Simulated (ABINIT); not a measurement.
TiAs:

```xyz
4
Lattice="3.6802 0.0000 0.0000 -1.8401 3.1871 0.0000 0.0000 0.0000 6.0237" Properties=species:S:1:pos:R:3 pbc="T T T"
As    0.0000    2.1248    1.5059
As    1.8401    1.0624    4.5178
Ti    0.0000    0.0000    0.0000
Ti    0.0000    0.0000    3.0118
```

The cell is a database's computed one.

Base run:

```yaml
Program: ABINIT 10.8.3 (patched build)
Functional: LDA
Potentials_or_basis: PseudoDojo NC SR LDA v0.4.1 standard
Cutoff: 1088 eV
k_mesh: 6 × 6 × 4
Occupations: fermi-dirac, width 0.05 eV
Spin: no spin polarisation
```

Its results: band gap on the k mesh none (metal or under the smearing width); pressure -7.0 GPa.

Problem. The run is repeated on the same cell with these changes: potentials or basis from PseudoDojo NC SR LDA v0.4.1 standard to PseudoDojo NC SR LDA v0.4 stringent; cutoff from 1088 eV to 1197 eV; valence electrons from 54 to 70. What comes out?

Solution. Band gap on the k mesh none (metal or under the smearing width); pressure -16.6 GPa.

Caveats: so large a pressure means that the cell lies far from this level's equilibrium, or that cutoff or potentials fall short (some runs).

Not every run made on this cell is shown here.

Cost: of two timed runs behind this (LDA single point; inputs of 4 atoms), the shorter took 93 s of wall time and the longer 9.3 min, on 1 to 4 threads or MPI ranks of Arm Neoverse V2 or Intel Xeon Platinum 8259CL (Skylake/Cascade Lake). Launch command of the longer: `abinit run.abi > log 2>&1`. The hosts were shared with other jobs.
